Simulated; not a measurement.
# Al2O3: convergence and cost

The task here is to estimate one member of a computed series from the others.

Computed with an electronic-structure code (DFT PBEsol, scalar-relativistic, plane waves, PAW, unless a step's input says otherwise).

### The structure to begin with

The structure is orthorhombic, space group Cmc2_1 (No. 36). Conventional cell: a = 9.671 Å, b = 5.504 Å, c = 4.925 Å, α = 90.00°, β = 90.00°, γ = 90.00°. Al (site symmetry 1) has 4 O at 1.68 to 1.80 Å as nearest neighbours. Around O (site symmetry m) lie 2 Al at 1.68 Å. O (site symmetry 1) is surrounded by 3 Al at 1.78 to 1.80 Å.

Structure file:

```xyz
10
Lattice="4.8356 -2.7522 0.0000 4.8356 2.7522 0.0000 0.0000 0.0000 4.9245" Properties=species:S:1:pos:R:3 pbc="T T T"
Al    8.0449   -0.8834    4.5885
Al    1.6262   -0.8834    4.5885
Al    8.0449    0.8834    2.1263
Al    1.6262    0.8834    2.1263
O     4.8356   -1.5462    2.4088
O     7.5327   -0.6608    2.8933
O     2.1384   -0.6608    2.8933
O     7.5327    0.6608    0.4310
O     2.1384    0.6608    0.4310
O     4.8356    1.5462    4.8711
```

The structure comes from the Materials Project (structure only); it is used as listed.

Set-up of the first run:

The input, input.yaml:

```yaml
crystal:
  lattice:
    - [4.83555843, -2.75216853, 0.0]
    - [4.83555843, 2.75216853, 0.0]
    - [0.0, 0.0, 4.92453293]
  atoms:
    - { symbol: Al, position: [0.99232898, 0.67136322, 0.93177223] }
    - { symbol: Al, position: [0.32863678, 0.00767102, 0.93177223] }
    - { symbol: Al, position: [0.67136322, 0.99232898, 0.43177223] }
    - { symbol: Al, position: [0.00767102, 0.32863678, 0.43177223] }
    - { symbol: O, position: [0.78089821, 0.21910179, 0.4891512] }
    - { symbol: O, position: [0.89893713, 0.65883601, 0.58752217] }
    - { symbol: O, position: [0.34116399, 0.10106287, 0.58752217] }
    - { symbol: O, position: [0.65883601, 0.89893713, 0.08752217] }
    - { symbol: O, position: [0.10106287, 0.34116399, 0.08752217] }
    - { symbol: O, position: [0.21910179, 0.78089821, 0.9891512] }
basis:
  ecutwfc: 420
kpoints:
  mp_grid: { grid: [4, 4, 4] }
hamiltonian:
  xc: pbesol
scf:
  occupations: { method: gaussian, width: 0.1 }
output:
  forces: true
  stress: true
  eigenvalues: true
```

Launch:

```
$ dft run input.yaml --threads 2 --pin off --max-ram 5120MiB --backend cpu --events-out ev --progress --plain --runs-dir out
```

Among the steps run: Probe: one point at the start; The base run; Plane-wave cutoff: 150 eV; Plane-wave cutoff: 200 eV; Plane-wave cutoff set to 250 eV; Plane-wave cutoff set to 300 eV; Plane-wave cutoff set to 350 eV; Plane-wave cutoff set to 380 eV; Plane-wave cutoff set to 460 eV; Plane-wave cutoff: 520 eV; Plane-wave cutoff set to 600 eV; Plane-wave cutoff: 700 eV; Plane-wave cutoff: 850 eV.

One of the session's tables, all rows but one given; the rest of the session is left out.

It belongs to the step «What the plane-wave cutoff changes». 

| cutoff (eV) | ΔE (meV/atom) | pressure (GPa) | largest change of a force component (eV/Å) | gap on the mesh (eV) |
| --- | --- | --- | --- | --- |
| 150 | 12217 | -10.60 | 0.436 | 2.644 |
| 200 | 4152 | 12.37 | 0.731 | 3.740 |
| 250 | 1174 | 3.95 | 0.133 | 4.084 |
| 300 | 289 | 2.41 | 0.058 | 4.195 |
| 350 | 58.2 | 1.81 | 0.016 | 4.232 |
| 380 | 20.1 | 1.76 | 0.003 | 4.236 |
| 420 | 4.16 | 1.80 | 0.002 | 4.239 |
| 460 | 1.06 | 1.82 | 0.000 | 4.240 |
| 520 | 0.72 | 1.83 | 0.000 | 4.240 |
| 600 | ? | ? | ? | ? |
| 700 | 0.27 | 1.81 | 0.000 | 4.240 |
| 850 | 0.00 | 1.81 | 0.000 | 4.240 |

**Question.** Estimate the row for cutoff (eV) = 600.

Worked estimate for «ΔE (meV/atom)». A straight line through the neighbours (520, 0.72) and (700, 0.27) gives 0.72 + (0.27 − 0.72) × (600 − 520) / (700 − 520) = 0.52; a parabola fitted to 4 rows on both sides gives 0.50.

As computed: ΔE (meV/atom): 0.40; pressure (GPa): 1.82; largest change of a force component (eV/Å): 0.000; gap on the mesh (eV): 4.240. In «ΔE (meV/atom)» the line misses by +0.12 and the parabola by +0.10.

Limits of these values: The settings are coarse, so take the values as rough. Warnings in the runs' records: cutoff below recommended.

Time and hardware: 13 of the runs behind this (PBEsol single point; inputs of 10 atoms) took 6.4 to 46 s of wall time each (median 18 s), on 2 threads of Arm Neoverse N1. The hosts were shared with other jobs. The program was a development build.
